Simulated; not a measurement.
# Replacing Ca by Sr in Ca2NCl

```
CELL_PARAMETERS angstrom
1.85188 3.20755 0.00000
-1.85188 3.20755 0.00000
0.00000 -2.13837 6.63479
ATOMIC_POSITIONS crystal
N 0.50000 0.50000 0.50000
Cl 0.00000 0.00000 0.00000
Ca 0.23080 0.23080 0.69240
Ca 0.76920 0.76920 0.30760
```

All energies were calculated with an electronic-structure code (r2SCAN; 500 eV; 8×8×8 Γ-centred mesh; fermi-dirac occupations of width 0.032 eV). Spin: none. Single points at fixed atoms.

Now every Ca is replaced by Sr on the same fractional sites, and the cell goes from 19.71 to 23.29 Å³ an atom (a = 3.916 Å, b = 3.916 Å, c = 7.370 Å, α = 105.41°, β = 105.41°, γ = 60.00°; 8×8×8 Γ-centred mesh, fermi-dirac occupations of width 0.100 eV).

**Question.** How do gap, charges, pressure and binding respond?

**Answer.** The runs give:

| quantity | Ca2NCl | Sr2NCl |
| --- | --- | --- |
| gap on the mesh (eV) | 2.47 | 2.16 |
| pressure (GPa) | -3.3 | -0.8 |
| formation energy (eV/atom) | -1.811 | -1.682 |

Mean Bader charges in e: Ca +1.46 becomes Sr +1.45; N -2.05 → -2.02, Cl -0.88 → -0.87. Sr is about as electronegative as Ca (Pauling 0.95 against 1.00), and the charges barely move. The gap on the mesh goes from 2.47 to 2.16 eV. At these unrelaxed cells the formation energy of Ca2NCl is the lower, by 0.13 eV an atom.

Origins: Ca2NCl, a known structure type with other elements put in, at an estimated volume; Sr2NCl, a database entry at a slightly scaled volume. An invented cell need not be a known compound.

Caveats: atoms and cells are not relaxed; pressure is positive in compression; a dash marks a value that doesn't apply or isn't given.

Time and hardware: of two timed runs behind this (inputs of 4 atoms), the shorter needed 39 s of wall time and the longer 41 s, on one thread of Arm Neoverse V2 (where recorded). Launch command of the longer: `dft run input.yaml --threads 1 --pin off --max-ram 2560MiB --backend cpu --events-out ev --progress --plain --runs-dir out`. Some hosts were shared, so the times are rough. The program was a development build.
